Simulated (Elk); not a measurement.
Band table of ZnAg

```
CELL_PARAMETERS angstrom
3.14234 0.00000 0.00000
0.00000 3.14234 0.00000
0.00000 0.00000 3.14234
ATOMIC_POSITIONS crystal
Zn 0.50000 0.50000 0.50000
Ag 0.00000 0.00000 0.00000
```

Atoms are numbered in the order listed.

The cell is the one relaxed in the Materials Project (mp-1912), not relaxed further here; entries there can be hypothetical.

Computed with DFT, PBE, all-electron APW+lo, Dirac cores, scalar-relativistic bands in Elk 11.2.3 with local patches.

Numerical set-up: a Γ-centred 9×9×9 k mesh, Fermi–Dirac smearing of 0.0272 eV, R·Kmax = 8 on the mean sphere radius, lmax = 10, no spin polarisation; no run of a second program bears this one out, and levels, gaps and moments can depend on Elk's basis and start.

Path points, in fractions of the reciprocal vectors: Γ (0.000, 0.000, 0.000), X (0.000, 0.500, 0.000), M (0.500, 0.500, 0.000), R (0.500, 0.500, 0.500). Levels in eV from the Fermi level; bands 8 to 25, counted from the lowest band of the run. The gap is zero.

```
# k(1/Å) point b8 b9 b10 b11 b12 b13 b14 b15 b16 b17 b18 b19 b20 b21 b22 b23 b24 b25
0.000 Γ -9.69 -8.06 -8.06 -7.44 -7.44 -7.44 -5.62 -5.62 -4.46 -4.46 -4.46 5.27 5.27 5.27 10.38 11.00 11.00 20.19
0.083 - -9.66 -8.06 -8.05 -7.44 -7.44 -7.44 -5.62 -5.61 -4.47 -4.47 -4.46 5.00 5.31 5.31 10.49 11.00 11.21 19.96
0.167 - -9.57 -8.04 -8.03 -7.44 -7.44 -7.43 -5.63 -5.59 -4.52 -4.52 -4.46 4.33 5.46 5.46 10.61 10.99 11.93 19.42
0.250 - -9.43 -8.01 -7.99 -7.44 -7.44 -7.42 -5.65 -5.56 -4.59 -4.59 -4.47 3.48 5.70 5.70 10.68 10.99 13.00 18.77
0.333 - -9.23 -7.97 -7.94 -7.45 -7.45 -7.41 -5.68 -5.51 -4.68 -4.68 -4.49 2.55 6.03 6.03 10.74 10.99 14.25 18.12
0.417 - -8.98 -7.93 -7.88 -7.45 -7.45 -7.39 -5.71 -5.46 -4.79 -4.79 -4.51 1.62 6.44 6.44 10.82 10.98 15.61 17.32
0.500 - -8.69 -7.88 -7.81 -7.45 -7.45 -7.37 -5.75 -5.41 -4.89 -4.89 -4.52 0.71 6.91 6.91 10.93 10.97 16.36 16.36
0.583 - -8.38 -7.83 -7.72 -7.45 -7.45 -7.35 -5.79 -5.36 -5.00 -5.00 -4.54 -0.15 7.45 7.45 10.97 11.06 15.41 15.41
0.667 - -8.09 -7.78 -7.58 -7.45 -7.45 -7.33 -5.83 -5.31 -5.09 -5.09 -4.56 -0.95 8.05 8.05 10.96 11.23 14.48 14.48
0.750 - -7.89 -7.73 -7.45 -7.45 -7.35 -7.32 -5.86 -5.29 -5.17 -5.17 -4.58 -1.65 8.69 8.69 10.95 11.42 13.58 13.58
0.833 - -7.79 -7.70 -7.45 -7.45 -7.30 -7.04 -5.89 -5.29 -5.23 -5.23 -4.59 -2.22 9.37 9.37 10.94 11.65 12.71 12.71
0.916 - -7.74 -7.68 -7.45 -7.45 -7.30 -6.78 -5.91 -5.32 -5.27 -5.27 -4.59 -2.60 10.05 10.05 10.94 11.86 11.92 11.92
1.000 X -7.73 -7.67 -7.45 -7.45 -7.29 -6.67 -5.91 -5.33 -5.28 -5.28 -4.59 -2.74 10.49 10.49 10.94 11.45 11.45 11.95
1.083 - -7.73 -7.67 -7.48 -7.46 -7.30 -6.62 -5.90 -5.54 -5.27 -5.06 -4.60 -2.73 9.70 10.49 10.95 11.30 11.50 12.44
1.166 - -7.73 -7.65 -7.54 -7.47 -7.33 -6.50 -5.85 -5.73 -5.23 -4.80 -4.60 -2.72 8.66 9.98 10.51 11.45 11.62 13.48
1.250 - -7.76 -7.62 -7.61 -7.49 -7.37 -6.33 -5.91 -5.78 -5.18 -4.61 -4.51 -2.69 7.64 8.93 10.53 11.58 11.83 14.34
1.333 - -7.79 -7.71 -7.54 -7.52 -7.43 -6.12 -6.05 -5.67 -5.10 -4.61 -4.21 -2.64 6.64 7.87 10.57 11.73 12.11 14.30
1.416 - -7.84 -7.79 -7.56 -7.48 -7.47 -6.17 -5.89 -5.53 -5.02 -4.62 -3.89 -2.58 5.69 6.84 10.61 11.92 12.47 14.19
1.500 - -7.90 -7.87 -7.60 -7.54 -7.40 -6.26 -5.70 -5.33 -4.94 -4.63 -3.55 -2.51 4.79 5.86 10.66 12.14 12.90 14.06
1.583 - -7.95 -7.94 -7.63 -7.60 -7.32 -6.32 -5.56 -5.06 -4.86 -4.63 -3.20 -2.41 3.95 4.94 10.71 12.39 13.39 13.91
1.666 - -8.01 -8.00 -7.67 -7.65 -7.26 -6.36 -5.46 -4.79 -4.77 -4.64 -2.84 -2.29 3.17 4.09 10.76 12.65 13.76 13.92
1.750 - -8.05 -8.05 -7.70 -7.69 -7.20 -6.39 -5.38 -4.73 -4.64 -4.50 -2.47 -2.14 2.48 3.34 10.81 12.92 13.62 14.50
1.833 - -8.09 -8.08 -7.72 -7.71 -7.16 -6.40 -5.33 -4.68 -4.64 -4.28 -2.14 -1.97 1.91 2.72 10.85 13.17 13.51 15.09
1.916 - -8.11 -8.10 -7.73 -7.73 -7.14 -6.40 -5.30 -4.65 -4.64 -4.14 -1.88 -1.84 1.50 2.31 10.87 13.35 13.44 15.61
2.000 M -8.12 -8.11 -7.74 -7.74 -7.13 -6.40 -5.28 -4.65 -4.65 -4.09 -1.78 -1.78 1.35 2.16 10.88 13.42 13.42 15.86
2.083 - -8.11 -8.10 -7.73 -7.73 -7.14 -6.40 -5.30 -4.65 -4.64 -4.14 -2.00 -1.70 1.48 2.33 10.87 13.34 13.46 15.62
2.166 - -8.10 -8.07 -7.73 -7.71 -7.16 -6.40 -5.33 -4.69 -4.64 -4.26 -2.53 -1.49 1.63 2.89 10.83 13.13 13.57 15.17
2.249 - -8.08 -8.03 -7.71 -7.67 -7.20 -6.40 -5.38 -4.73 -4.64 -4.43 -3.15 -1.18 1.73 3.74 10.71 12.84 13.76 14.80
2.332 - -8.05 -7.98 -7.70 -7.62 -7.25 -6.42 -5.45 -4.78 -4.63 -4.60 -3.76 -0.80 1.82 4.76 10.47 12.54 14.02 14.61
2.415 - -8.03 -7.92 -7.68 -7.57 -7.31 -6.46 -5.54 -4.84 -4.78 -4.62 -4.30 -0.37 1.91 5.86 10.09 12.25 14.35 14.65
2.499 - -8.02 -7.87 -7.65 -7.51 -7.39 -6.58 -5.61 -4.94 -4.89 -4.71 -4.61 0.11 2.03 7.03 9.61 12.00 14.75 14.90
2.582 - -8.03 -7.83 -7.62 -7.47 -7.45 -6.80 -5.64 -5.08 -4.96 -4.93 -4.59 0.61 2.18 8.24 9.06 11.79 15.21 15.32
2.665 - -8.08 -7.81 -7.60 -7.55 -7.41 -7.06 -5.64 -5.20 -5.09 -4.95 -4.58 1.14 2.37 8.49 9.46 11.65 15.73 15.86
2.748 - -8.22 -7.82 -7.64 -7.57 -7.37 -7.28 -5.62 -5.30 -5.11 -4.94 -4.56 1.69 2.60 7.92 10.52 11.74 16.30 16.50
2.831 - -8.45 -7.84 -7.73 -7.54 -7.39 -7.36 -5.62 -5.38 -5.04 -4.90 -4.54 2.25 2.88 7.38 10.94 12.55 15.50 16.23
2.914 - -8.72 -7.88 -7.81 -7.52 -7.43 -7.36 -5.62 -5.45 -4.93 -4.84 -4.52 2.82 3.21 6.87 10.96 13.79 14.53 15.12
2.998 - -9.00 -7.93 -7.88 -7.49 -7.44 -7.37 -5.63 -5.51 -4.81 -4.76 -4.50 3.39 3.59 6.41 10.92 13.62 13.95 15.22
3.081 - -9.23 -7.97 -7.94 -7.47 -7.44 -7.39 -5.63 -5.55 -4.70 -4.67 -4.49 3.93 4.00 6.02 10.88 12.80 12.95 16.57
3.164 - -9.43 -8.01 -7.99 -7.46 -7.44 -7.41 -5.63 -5.58 -4.59 -4.59 -4.47 4.44 4.44 5.70 10.83 12.05 12.09 17.90
3.247 - -9.57 -8.04 -8.03 -7.45 -7.44 -7.42 -5.62 -5.60 -4.52 -4.52 -4.46 4.84 4.86 5.46 10.74 11.37 11.51 19.10
3.330 - -9.66 -8.05 -8.05 -7.44 -7.44 -7.44 -5.62 -5.61 -4.47 -4.47 -4.46 5.15 5.16 5.31 10.52 11.05 11.13 19.92
3.413 Γ -9.69 -8.06 -8.06 -7.44 -7.44 -7.44 -5.62 -5.62 -4.46 -4.46 -4.46 5.27 5.27 5.27 10.38 11.00 11.00 20.19
3.496 - -9.66 -8.05 -8.05 -7.44 -7.44 -7.44 -5.62 -5.62 -4.48 -4.46 -4.46 5.20 5.21 5.21 10.53 11.09 11.09 19.99
3.578 - -9.57 -8.03 -8.03 -7.45 -7.45 -7.42 -5.61 -5.61 -4.53 -4.48 -4.48 5.02 5.06 5.06 10.95 11.34 11.34 19.38
3.661 - -9.43 -8.00 -8.00 -7.45 -7.45 -7.40 -5.60 -5.60 -4.62 -4.51 -4.51 4.78 4.83 4.83 11.57 11.75 11.75 18.50
3.743 - -9.24 -7.96 -7.96 -7.47 -7.47 -7.38 -5.59 -5.59 -4.73 -4.56 -4.56 4.53 4.56 4.56 12.27 12.27 12.36 17.50
3.826 - -9.00 -7.91 -7.91 -7.48 -7.48 -7.36 -5.56 -5.56 -4.83 -4.62 -4.62 4.27 4.27 4.27 12.89 12.89 13.25 16.50
3.908 - -8.73 -7.85 -7.85 -7.50 -7.50 -7.34 -5.53 -5.53 -4.91 -4.69 -4.69 3.97 3.97 4.04 13.55 13.55 14.16 15.53
3.991 - -8.43 -7.79 -7.79 -7.53 -7.53 -7.34 -5.48 -5.48 -4.94 -4.76 -4.76 3.69 3.69 3.83 13.98 13.98 14.30 14.90
4.073 - -8.13 -7.72 -7.72 -7.55 -7.55 -7.34 -5.43 -5.43 -4.90 -4.84 -4.84 3.43 3.43 3.65 13.26 13.35 13.35 15.43
4.156 - -7.87 -7.66 -7.66 -7.58 -7.58 -7.33 -5.38 -5.38 -4.92 -4.92 -4.76 3.20 3.20 3.48 12.15 12.47 12.47 16.31
4.238 - -7.72 -7.61 -7.61 -7.59 -7.59 -7.23 -5.36 -5.36 -4.95 -4.95 -4.51 3.01 3.01 3.33 11.09 11.60 11.60 17.29
4.320 - -7.71 -7.63 -7.63 -7.54 -7.54 -7.05 -5.39 -5.39 -4.93 -4.93 -4.13 2.86 2.86 3.20 10.10 10.75 10.75 17.09
4.403 - -7.74 -7.65 -7.65 -7.49 -7.49 -6.87 -5.49 -5.49 -4.84 -4.84 -3.64 2.76 2.76 3.06 9.20 9.93 9.93 16.06
4.485 - -7.78 -7.68 -7.68 -7.44 -7.44 -6.71 -5.60 -5.60 -4.73 -4.73 -3.05 2.71 2.71 2.93 8.39 9.15 9.15 14.81
4.568 - -7.81 -7.69 -7.69 -7.39 -7.39 -6.59 -5.73 -5.73 -4.60 -4.60 -2.36 2.71 2.71 2.79 7.68 8.40 8.40 13.49
4.650 - -7.82 -7.70 -7.70 -7.34 -7.34 -6.51 -5.87 -5.87 -4.48 -4.48 -1.61 2.64 2.77 2.77 7.09 7.70 7.70 12.16
4.733 - -7.82 -7.71 -7.71 -7.30 -7.30 -6.45 -6.00 -6.00 -4.37 -4.37 -0.79 2.49 2.88 2.88 6.60 7.04 7.04 10.86
4.815 - -7.80 -7.71 -7.71 -7.25 -7.25 -6.42 -6.12 -6.12 -4.26 -4.26 0.06 2.37 3.05 3.05 6.22 6.42 6.42 9.59
4.898 - -7.77 -7.72 -7.72 -7.20 -7.20 -6.40 -6.23 -6.23 -4.18 -4.18 0.88 2.34 3.27 3.27 5.84 5.84 5.91 8.39
4.980 - -7.74 -7.72 -7.72 -7.16 -7.16 -6.39 -6.31 -6.31 -4.11 -4.11 1.44 2.62 3.53 3.53 5.32 5.32 5.62 7.31
5.063 - -7.72 -7.72 -7.72 -7.14 -7.14 -6.39 -6.37 -6.37 -4.08 -4.08 1.60 3.36 3.82 3.82 4.88 4.88 5.18 6.55
5.145 R -7.72 -7.72 -7.72 -7.13 -7.13 -6.39 -6.39 -6.39 -4.06 -4.06 1.62 4.00 4.00 4.00 4.65 4.65 4.65 6.31
5.228 - -7.72 -7.72 -7.72 -7.14 -7.13 -6.39 -6.37 -6.37 -4.08 -4.07 1.60 3.43 3.56 4.05 4.66 5.06 5.19 6.55
5.311 - -7.74 -7.72 -7.71 -7.18 -7.15 -6.39 -6.31 -6.31 -4.14 -4.09 1.49 2.60 3.06 4.19 4.72 5.39 6.02 7.25
5.395 - -7.77 -7.73 -7.71 -7.24 -7.17 -6.38 -6.23 -6.22 -4.23 -4.13 1.17 1.78 2.87 4.42 4.80 5.57 6.91 8.22
5.478 - -7.80 -7.73 -7.71 -7.31 -7.21 -6.37 -6.13 -6.11 -4.35 -4.18 0.65 1.00 2.96 4.73 4.93 5.73 7.85 9.33
5.561 - -7.83 -7.74 -7.70 -7.37 -7.25 -6.35 -6.03 -5.99 -4.49 -4.24 0.06 0.29 3.23 5.09 5.12 5.90 8.83 10.51
5.644 - -7.85 -7.74 -7.69 -7.42 -7.30 -6.33 -5.92 -5.86 -4.64 -4.32 -0.54 -0.35 3.60 5.29 5.56 6.10 9.85 11.74
5.727 - -7.86 -7.73 -7.68 -7.48 -7.34 -6.30 -5.82 -5.75 -4.80 -4.41 -1.12 -0.92 4.06 5.54 6.07 6.34 10.88 13.00
5.810 - -7.86 -7.72 -7.66 -7.52 -7.39 -6.27 -5.72 -5.67 -4.96 -4.50 -1.69 -1.40 4.57 5.83 6.62 6.64 11.92 14.28
5.894 - -7.84 -7.70 -7.64 -7.56 -7.43 -6.23 -5.64 -5.63 -5.12 -4.58 -2.22 -1.80 5.15 6.17 7.00 7.20 12.94 15.54
5.977 - -7.82 -7.68 -7.62 -7.59 -7.46 -6.18 -5.69 -5.55 -5.28 -4.63 -2.73 -2.11 5.77 6.55 7.41 7.82 13.86 16.69
6.060 - -7.78 -7.67 -7.61 -7.59 -7.47 -6.12 -5.81 -5.47 -5.42 -4.64 -3.20 -2.34 6.43 6.99 7.89 8.46 14.54 16.42
6.143 - -7.73 -7.67 -7.63 -7.56 -7.45 -6.05 -5.98 -5.56 -5.42 -4.63 -3.65 -2.50 7.13 7.47 8.44 9.10 14.74 15.33
6.226 - -7.69 -7.67 -7.65 -7.53 -7.41 -6.16 -5.96 -5.68 -5.37 -4.62 -4.05 -2.61 7.87 8.01 9.06 9.74 14.30 14.43
6.309 - -7.70 -7.66 -7.60 -7.50 -7.37 -6.35 -5.85 -5.78 -5.33 -4.61 -4.42 -2.67 8.60 8.62 9.73 10.36 13.32 13.81
6.393 - -7.72 -7.66 -7.53 -7.47 -7.33 -6.51 -5.85 -5.71 -5.31 -4.76 -4.60 -2.71 9.24 9.38 10.44 10.90 12.40 13.07
6.476 - -7.73 -7.67 -7.48 -7.46 -7.30 -6.62 -5.90 -5.53 -5.29 -5.05 -4.60 -2.73 9.92 10.10 11.11 11.30 11.55 12.35
6.559 X -7.73 -7.67 -7.45 -7.45 -7.29 -6.67 -5.91 -5.33 -5.28 -5.28 -4.59 -2.74 10.49 10.49 10.94 11.45 11.45 11.95
7.973 R -7.72 -7.72 -7.72 -7.13 -7.13 -6.39 -6.39 -6.39 -4.06 -4.06 1.62 4.00 4.00 4.00 4.65 4.65 4.65 6.31
8.050 - -7.72 -7.72 -7.72 -7.14 -7.13 -6.39 -6.38 -6.38 -4.08 -4.06 1.61 3.58 3.58 3.90 4.72 5.10 5.10 6.50
8.127 - -7.73 -7.72 -7.72 -7.20 -7.13 -6.39 -6.32 -6.32 -4.15 -4.06 1.58 2.95 2.95 3.65 4.92 5.78 5.78 6.97
8.204 - -7.76 -7.73 -7.73 -7.28 -7.13 -6.38 -6.24 -6.24 -4.25 -4.07 1.54 2.33 2.33 3.37 5.24 6.51 6.51 7.62
8.280 - -7.79 -7.73 -7.73 -7.38 -7.13 -6.38 -6.12 -6.12 -4.38 -4.07 1.49 1.73 1.73 3.11 5.67 7.26 7.26 8.40
8.357 - -7.83 -7.74 -7.74 -7.50 -7.13 -6.37 -5.98 -5.98 -4.52 -4.07 1.16 1.16 1.46 2.88 6.19 8.03 8.03 9.25
8.434 - -7.87 -7.74 -7.74 -7.62 -7.13 -6.38 -5.81 -5.81 -4.67 -4.08 0.61 0.61 1.42 2.68 6.79 8.82 8.82 10.17
8.511 - -7.92 -7.74 -7.74 -7.73 -7.13 -6.38 -5.62 -5.62 -4.82 -4.08 0.09 0.09 1.40 2.53 7.45 9.62 9.62 11.13
8.588 - -7.96 -7.84 -7.74 -7.74 -7.13 -6.38 -5.41 -5.41 -4.95 -4.09 -0.39 -0.39 1.38 2.41 8.15 10.42 10.42 12.13
8.665 - -8.01 -7.94 -7.74 -7.74 -7.13 -6.39 -5.20 -5.20 -5.07 -4.09 -0.83 -0.83 1.37 2.31 8.87 11.22 11.22 13.13
8.742 - -8.05 -8.02 -7.74 -7.74 -7.13 -6.39 -5.16 -5.00 -5.00 -4.09 -1.20 -1.20 1.36 2.24 9.58 11.99 11.99 14.10
8.819 - -8.08 -8.07 -7.74 -7.74 -7.13 -6.40 -5.23 -4.82 -4.82 -4.09 -1.51 -1.51 1.36 2.20 10.22 12.68 12.68 14.96
8.896 - -8.11 -8.10 -7.74 -7.74 -7.13 -6.40 -5.27 -4.69 -4.69 -4.09 -1.71 -1.71 1.36 2.17 10.70 13.21 13.21 15.61
8.973 M -8.12 -8.11 -7.74 -7.74 -7.13 -6.40 -5.28 -4.65 -4.65 -4.09 -1.78 -1.78 1.35 2.16 10.88 13.42 13.42 15.86
```

Timing: the Elk run behind this (2 atoms in its input) took 66 s on one thread (processor not recorded). Launch command: `OMP_NUM_THREADS=1 elk`.
